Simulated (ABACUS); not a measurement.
# TlF (I4/mmm) in ABACUS: equation of state

How stiff is TlF in PBE, and what volume does it want? The cell is scaled to several volumes.

Everything below comes from runs of ABACUS 3.10.1. Logs are shortened: lines on timing, memory, paths and dates and some standing lists are left out, and cuts for length are marked.

### 1 Starting point

It takes space group I4/mmm (No. 139, tetragonal). The conventional cell has a = 3.804 Å, b = 3.804 Å, c = 6.120 Å, α = 90.00°, β = 90.00°, γ = 90.00°. Around Tl (site symmetry 4/mmm) lie 6 F at 2.69 to 3.06 Å. Around F (site symmetry 4/mmm) lie 6 Tl at 2.69 to 3.06 Å.

### 2 Equation of state, PBE, 20.81 Å³/atom (volume scaled by 0.94)

The input, INPUT:

```
INPUT_PARAMETERS
suffix              TlF
calculation         scf
basis_type          pw
pseudo_dir          ./
symmetry            1
dft_functional      pbe
ecutwfc             84
pseudo_rcut         10
nspin               1
nbands              14
ks_solver           dav
smearing_method     fd
smearing_sigma      0.00367493
scf_thr             1e-08
scf_nmax            100
mixing_type         broyden
mixing_beta         0.7
cal_force           1
cal_stress          1
kpar                4
```

The input, STRU:

```
ATOMIC_SPECIES
Tl 204.3800 Tl.upf
F 18.9984 F.upf

LATTICE_CONSTANT
1.8897261246

LATTICE_VECTORS
-1.8631727788 1.8631727788 2.9975334927
1.8631727788 -1.8631727788 2.9975334927
1.8631727788 1.8631727788 -2.9975334927

ATOMIC_POSITIONS
Direct

Tl
0.0
1
0.0000000000 0.0000000000 0.0000000000 1 1 1

F
0.0
1
0.5000000000 0.5000000000 0.0000000000 1 1 1
```

The input, KPT:

```
K_POINTS
0
Gamma
10 10 10 0 0 0
```

Potentials or basis: PseudoDojo NC SR 0.4.1 PBE standard, plane waves.

Run with:

```console
OMP_NUM_THREADS=1 mpirun -np 4 abacus > log
```

running log:

```text
ABACUS v3.10.1

               Atomic-orbital Based Ab-initio Computation at UStc

 ------------------------------------------------------------------------------------

 READING GENERAL INFORMATION
                           global_out_dir = OUT.TlF/
                           global_in_card = INPUT
                               pseudo_dir = ./
                              orbital_dir =
                                    DSIZE = 4
                                    GSIZE = 1

 READING UNITCELL INFORMATION
                                    ntype = 2
                  lattice constant (Bohr) = 1.88973
              lattice constant (Angstrom) = 1

 READING ATOM TYPE 1
                               atom label = Tl
                      L=0, number of zeta = 1
                      L=1, number of zeta = 1
                      L=2, number of zeta = 1
             number of atom for this type = 1

 READING ATOM TYPE 2
                               atom label = F
                      L=0, number of zeta = 1
                      L=1, number of zeta = 1
                      L=2, number of zeta = 1
             number of atom for this type = 1

                        TOTAL ATOM NUMBER = 2
DIRECT COORDINATES
    atom                   x                   y                   z     mag                  vx                  vy                  vz
taud_Tl1            0.0000000000        0.0000000000        0.0000000000  0.0000        0.0000000000        0.0000000000        0.0000000000
taud_F1            0.5000000000        0.5000000000        0.0000000000  0.0000        0.0000000000        0.0000000000        0.0000000000

                          Volume (Bohr^3) = 280.884
                             Volume (A^3) = 41.6227

 Lattice vectors: (Cartesian coordinate: in unit of a_0)
             -1.86317            +1.86317            +2.99753
             +1.86317            -1.86317            +2.99753
             +1.86317            +1.86317            -2.99753
 Reciprocal vectors: (Cartesian coordinate: in unit of 2 pi/a_0)
                   +0           +0.268359           +0.166804
            +0.268359                  +0           +0.166804
            +0.268359           +0.268359                  +0
 The esolver type has been set to : ksdft_pw

                PAO radial cut off (Bohr) = 10

 Read in pseudopotential file is Tl.upf
                     pseudopotential type = NC
          exchange-correlation functional = PBE
                 nonlocal core correction = 1
                        valence electrons = 13
                                     lmax = 2
                           number of zeta = 3
                     number of projectors = 6
                           L of projector = 0
[... 5 lines left out ...]
                PAO radial cut off (Bohr) = 10

 Read in pseudopotential file is F.upf
                     pseudopotential type = NC
          exchange-correlation functional = PBE
                 nonlocal core correction = 1
                        valence electrons = 7
                                     lmax = 2
                           number of zeta = 2
                     number of projectors = 5
                           L of projector = 0
                           L of projector = 0
                           L of projector = 1
                           L of projector = 1
                           L of projector = 2
     initial pseudo atomic orbital number = 13

 SETUP THE ELECTRONS NUMBER
            electron number of element Tl = 13
      total electron number of element Tl = 13
             electron number of element F = 7
       total electron number of element F = 7
            AUTOSET number of electrons:  = 20
                           occupied bands = 10
                                   NBANDS = 14
                                   NLOCAL = 18

%%%%%%%%%%%%%%%%%%%%%%%%%%%%%%%%%%%%%%%%%%%%%%%%%%%%%%%%%%%%%%%%%%%%%%%%%%%%%%%%%%%%%%%%%%%%%%%%%%%%%%%%%%
 Warning: the number of valence electrons in pseudopotential > 3 for Tl: [Xe] 4f14 5d10 6s2 6p1
 Pseudopotentials with additional electrons can yield (more) accurate outcomes, but may be less efficient.
 If you're confident that your chosen pseudopotential is appropriate, you can safely ignore this warning.
%%%%%%%%%%%%%%%%%%%%%%%%%%%%%%%%%%%%%%%%%%%%%%%%%%%%%%%%%%%%%%%%%%%%%%%%%%%%%%%%%%%%%%%%%%%%%%%%%%%%%%%%%%

 SETUP THE PLANE WAVE BASIS
 energy cutoff for charge/potential (unit:Ry) = 336
            fft grid for charge/potential = [ 45, 45, 45 ]
                        fft grid division = [ 1, 1, 1 ]
        big fft grid for charge/potential = [ 45, 45, 45 ]
                                     nbxx = 91125
                                     nrxx = 91125

 SETUP PLANE WAVES FOR CHARGE/POTENTIAL
                    number of plane waves = 29169
                         number of sticks = 1497

 PARALLEL PW FOR CHARGE/POTENTIAL
[... 53 lines left out ...]
                                    ibrav = 6
                       right hand lattice = 1
(for k-lattice: )
                             BRAVAIS TYPE = 6
                     BRAVAIS LATTICE NAME = 06. Tetrogonal I (body-centered)
                                    ibrav = 6
                       right hand lattice = 1
                        ROTATION MATRICES = 16
                               nkstot_ibz = 102
K-POINTS REDUCTION ACCORDING TO SYMMETRY
     IBZ    DIRECT_X    DIRECT_Y    DIRECT_Z  WEIGHT  ibz2bz
       1  0.00000000  0.00000000  0.00000000  0.0010       0
       2 -0.10000000  0.00000000  0.10000000  0.0080       1
       3 -0.20000000  0.00000000  0.20000000  0.0080       2
       4 -0.30000000  0.00000000  0.30000000  0.0080       3
       5 -0.40000000  0.00000000  0.40000000  0.0080       4
       6  0.50000000  0.00000000  0.50000000  0.0040       5
[... 22 lines left out ...]
      29  0.50000000  0.40000000  0.10000000  0.0160      45
      30 -0.40000000  0.40000000  0.00000000  0.0040      46
[... 72 further k points ...]

                               nkstot now = 102
[... K-POINTS DIRECT COORDINATES: 102 rows ...]

           k-point number in this process = 26
       minimum distributed K point number = 25
[... stars of the k points ...]

[... K-POINTS CARTESIAN COORDINATES: 26 rows ...]

[... K-POINTS DIRECT COORDINATES: 26 rows ...]

 SETUP PLANE WAVES FOR WAVE FUNCTIONS
     energy cutoff for wavefunc (unit:Ry) = 84
              fft grid for wave functions = [ 45, 45, 45 ]
                    number of plane waves = 5063
                         number of sticks = 467

 PARALLEL PW FOR WAVE FUNCTIONS
     PROC   COLUMNS(POT)             PW
        1            467           5063
 --------------- sum -------------------
        1            467           5063

 SETUP NONLOCAL PSEUDOPOTENTIALS IN PLANE WAVE BASIS
 Tl non-local projectors:
 projector 1 L=0
 projector 2 L=0
 projector 3 L=1
 projector 4 L=1
 projector 5 L=2
 projector 6 L=2
 F non-local projectors:
 projector 1 L=0
 projector 2 L=0
 projector 3 L=1
 projector 4 L=1
 projector 5 L=2
      TOTAL NUMBER OF NONLOCAL PROJECTORS = 31

 Init Non-Local PseudoPotential table :
 Init Non-Local-Pseudopotential done.

                                     npwx = 3653

 Make real space PAO into reciprocal space.
       max mesh points in Pseudopotential = 1001
     dq(describe PAO in reciprocal space) = 0.01
                                    max q = 1104

 number of pseudo atomic orbitals for Tl is 3
WARNING: norm of atomic wavefunction # 2 of atomic type Tl is 0.999997, renormalized
WARNING: norm of atomic wavefunction # 3 of atomic type Tl is 0.997511, renormalized

 number of pseudo atomic orbitals for F is 2

 -------------------------------------------
 SELF-CONSISTENT
 -------------------------------------------
                                 init_chg = atomic

 PW ALGORITHM --------------- ION=   1  ELEC=   1--------------------------------

 Density error is 0.289905948929
                          Error Threshold = 0.01
----------------------------------------------------------
     Energy           Rydberg                 eV
----------------------------------------------------------
 E_KohnSham     -170.8722472410      -2324.8361925420
 E_Harris       -168.1133923127      -2287.3000455619
 E_Fermi        0.5141618320         6.9955306097
----------------------------------------------------------
[... 87 lines left out ...]
 Density error is 4.41607522891e-09
                          Error Threshold = 3.96167875777e-10
----------------------------------------------------------
     Energy           Rydberg                 eV
----------------------------------------------------------
 E_KohnSham     -170.9950688806      -2326.5072666793
 E_KS(sigma->0) -170.9950688806      -2326.5072666792
 E_Harris       -170.9954708088      -2326.5127351921
 E_band         -2.4630251222        -33.5111759792
 E_one_elec     -44.4335870738       -604.5499667833
 E_Hartree      37.5576439649        510.9979613785
 E_xc           -49.4724772115       -673.1075842514
 E_Ewald        -114.6466485603      -1559.8476770230
 E_entropy(-TS) -0.0000000000        -0.0000000002
 E_descf        0.0000000000         0.0000000000
 E_exx          0.0000000000         0.0000000000
 E_Fermi        0.5456611594         7.4241009450
----------------------------------------------------------

 charge density convergence is achieved
 final etot is -2326.5072667 eV
 EFERMI = 7.424100945 eV

 STATE ENERGY(eV) AND OCCUPATIONS    NSPIN == 1
 1/26 kpoint (Cartesian) = 0.0000 0.0000 0.0000 (3617 pws)
       1       -14.9714     0.00200000
       2       -3.20938     0.00200000
       3       -3.15224     0.00200000
       4       -3.15224     0.00200000
       5       -3.13079     0.00200000
       6       -2.94670     0.00200000
       7        1.35358     0.00200000
       8        3.40722     0.00200000
       9        3.40722     0.00200000
      10        3.69289     0.00200000
      11        15.3314    4.15737e-72
      12        17.0869    2.35060e-87
      13        17.0869    2.35060e-87
      14        18.8572        0.00000
[... 66 lines left out ...]
       1       -14.8806     0.00800000
       2       -3.28893     0.00800000
       3       -3.24722     0.00800000
       4       -3.19261     0.00800000
       5       -3.02038     0.00800000
       6       -2.95097     0.00800000
       7       0.974540     0.00800000
       8        3.76706     0.00800000
       9        3.92052     0.00800000
      10        6.47764     0.00800000
      11        8.31671    1.41249e-10
      12        13.1679    1.03086e-52
      13        14.7286    2.86499e-66
      14        17.7416        0.00000

[... levels at 20 further k points ...]

------------------------------------------------------------------------------------------
 TOTAL-FORCE (eV/Angstrom)
------------------------------------------------------------------------------------------
                       Tl1         0.0000000000         0.0000000000         0.0000000000
                        F1         0.0000000000         0.0000000000         0.0000000000
------------------------------------------------------------------------------------------

----------------------------------------------------------------
 TOTAL-STRESS (KBAR)
----------------------------------------------------------------
        74.7193032345        -0.0000000000         0.0000000000
        -0.0000000000        74.7193032345        -0.0000000000
        -0.0000000000        -0.0000000000         8.6468942891
----------------------------------------------------------------
 TOTAL-PRESSURE: 52.695167 KBAR

 --------------------------------------------
 !FINAL_ETOT_IS -2326.5072666793071221 eV
 --------------------------------------------
```

Run time: 21 s. Hardware: 4 MPI ranks of Intel Xeon Platinum 8488C (Sapphire Rapids), shared host; peak memory 0.44 GiB.

Results:

```yaml
Free_energy: -2326.5073 eV
Pressure: 5.3 GPa
Band_gap_on_the_k_mesh: 1.84 eV, direct
```

Caveat: spin-orbit coupling is left out, which as a rule narrows the gap of such compounds by several tenths of an eV.

(Continued in part 2 of 2.)
